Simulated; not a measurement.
The system is SiO2.

```xyz
12
Lattice="-5.1085 3.9790 2.4783 5.1085 -3.9790 2.4783 5.1085 3.9790 -2.4783" Properties=species:S:1:pos:R:3 pbc="T T T"
Si    4.0681   -2.8378    2.4783
Si    1.0404    6.8167    0.0000
Si    6.1489    1.1412    0.0000
Si   -1.0404    2.8378    2.4783
O     0.0000    0.0000    4.4891
O     0.0000    3.9790    2.0108
O     7.6628    0.6006   -0.2060
O    -2.5543    3.3784    2.2722
O     4.2980   -1.5167    1.5624
O     5.9190    1.5167    1.5624
O     5.9190    2.4623   -0.9158
O    -0.8105    1.5167    1.5624
```

```yaml
Program: an electronic-structure code
Task: relaxation of cell and atoms
Functional: BLYP
Potentials_or_basis: built-in PAW
Cutoff: "420 eV (not typed: the program's choice for these potentials)"
k_mesh: 6 × 6 × 6
Occupations: fermi-dirac, width 0.05 eV
Spin: no spin polarisation
```

At the start: volume 16.79 Å³/atom.

Where does the relaxation end?

It ends after 16 steps and the volume is 18.89 Å³/atom (+12.5 %); space group Ima2 (No. 46, to 0.05 Å).

Step by step:
```
step  energy change (eV)  largest force (eV/Å)  volume (Å³)
   1              0.0000                0.3991       201.50
   2             -0.0730                0.2120       205.89
   3             -0.1225                0.2468       213.83
   4             -0.1545                0.0671       218.41
   5             -0.1537                0.0791       219.95
   6             -0.1564                0.0116       219.38
   7             -0.2684                0.0081       219.38
   8             -0.2788                0.0156       224.17
   9             -0.2746                0.0061       225.70
  10             -0.3039                0.0067       225.70
  11             -0.3043                0.0044       226.46
  12             -0.3040                0.0160       226.60
  13             -0.3040                0.0002       226.60
  14             -0.3079                0.0008       226.60
  15             -0.3079                0.0017       226.70
  16             -0.3082                0.0017       226.70
```

Final structure:
```
Si O
1.0
    -4.94888    4.37735    2.61623
     4.94888   -4.37735    2.61623
     4.94888    4.37735   -2.61623
Si O
4 8
Cartesian
  4.0505 -3.0539 2.6137
  0.8984 7.4312 -0.0025
  5.8473 1.3235 -0.0025
  -0.8984 3.0539 2.6137
  0.0000 0.0000 4.9983
  0.0000 4.3773 2.3821
  7.4233 0.9062 -0.0832
  -2.4744 3.4712 2.5331
  4.3965 -1.9606 1.4551
  5.5013 1.9606 1.4551
  5.5013 2.4168 -1.1611
  -0.5524 1.9606 1.4551
```

Caveat: the plane-wave basis is chosen anew once the cell has moved, so the energies of steps on either side of that aren't comparable; the pressure holds a Pulay correction of +0.5 GPa for the finite cutoff; the volume moved by +13 % from the deposited cell, more than functionals usually miss; the PAW data sets come from PBE, with cores solved anew for the run's functional, which leaves a small shift of forces and pressure.

The BLYP cell relaxation behind this (12 atoms in its input) took 2.9 min of wall time on 4 threads of Arm Neoverse V2, with a peak memory of 0.76 GiB. Launch command: `dft run input.yaml --threads 4 --pin off --max-ram 11264MiB --backend cpu --events-out ev --progress --plain --runs-dir out`. The host was shared, so the time is rough. The program was a development build.
